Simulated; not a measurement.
## AlP: a vibration from a frozen displacement

Method: DFT PBE, scalar-relativistic, plane waves, PAW. The runs took a 420 eV cutoff, a Γ-centred 6×6×6 mesh and Gaussian smearing (0.05 eV). No spin polarisation. Energies are free energies at this smearing, counted from the undisturbed cell; pressure is positive in compression.

The starting cell (relaxed at this level):

```xyz
8
Lattice="5.5068 0.0000 0.0000 0.0000 -5.5068 0.0000 0.0000 0.0000 -5.5068" Properties=species:S:1:pos:R:3 pbc="T T T"
Al    0.0000    0.0000    0.0000
Al    2.7534   -2.7534    0.0000
Al    2.7534    0.0000   -2.7534
Al    0.0000   -2.7534   -2.7534
P     4.1301   -4.1301   -4.1301
P     1.3767   -1.3767   -4.1301
P     1.3767   -4.1301   -1.3767
P     4.1301   -1.3767   -1.3767
```

Atom 1 (Al) is moved by x along the Cartesian unit vector (-0.707, 0.707, 0.000); the cell and all other atoms stay fixed. The cell's volume is 166.99 Å³; the moved atoms weigh 26.982 u together and the others 204.840 u. Some rows repeat others by symmetry and weren't run.

```csv
x (Å),ΔE (meV/cell),total force on the moved atoms along the move (eV/Å),pressure (GPa)
-0.1000,53.46,1.0732,0.1311
-0.0900,43.27,0.9645,0.1138
-0.0800,34.17,0.8562,0.0983
-0.0700,26.14,0.7484,0.0847
-0.0600,19.20,0.6408,0.0729
-0.0500,13.33,0.5336,0.0629
-0.0400,8.53,0.4265,0.0548
-0.0300,4.79,0.3198,0.0484
-0.0200,2.13,0.2131,0.0439
0.0000,0.00,0.0000,0.0403
0.0200,2.13,-0.2131,0.0439
0.0300,4.79,-0.3198,0.0484
0.0400,8.53,-0.4265,0.0548
0.0500,13.33,-0.5336,0.0629
0.0600,19.20,-0.6408,0.0729
0.0700,26.14,-0.7484,0.0847
0.0800,34.17,-0.8562,0.0983
0.0900,43.27,-0.9645,0.1138
0.1000,53.46,-1.0732,0.1311
```

What frequency belongs to this motion?

The force constant is k = −dF/dx = 10.656 eV/Å², from the parabola through x = -0.0200, 0 and 0.0200. In every cell the moved atoms swing against the rest, so the mass is μ = m₁m₂/(m₁ + m₂) = 23.841 u, and ν̃ = 521.5 cm⁻¹ × √(|k|/μ) = 349 cm⁻¹. The pattern needn't be a normal mode: ν̃² is then a weighted mean of the squared nonzero frequencies at the zone centre of this cell, taken without macroscopic field, so it lies between the lowest and the highest of them.

How far does the harmonic law reach?

At x = -0.100 Å, kx²/2 = 53.28 meV against the computed 53.46 meV (+0.3 %): the well is still close to harmonic there.

The pressure changes with x². What does that say about the frequency under compression?

With E = k(V)x²/2, k ∝ V^(−2γ) and x scaling with the cell as V^(1/3), P − P0 = −∂E/∂V = (2γ − 2/3) ΔE/V. At x = 0.0300 Å, V(P − P0) = 166.99 × 0.00815 / 160.2 eV = 8.49 meV and ΔE = 4.79 meV, so γ = 1/3 + V(P − P0)/(2ΔE) = 1.22. This is the Grüneisen parameter of the motion under uniform scaling of the cell: shrinking the cell evenly by 1 % in volume raises the frequency by about 1.22 %.

Cost: 10 runs of about 3.4 core-minutes in all, on Arm Neoverse V2 (shared hosts).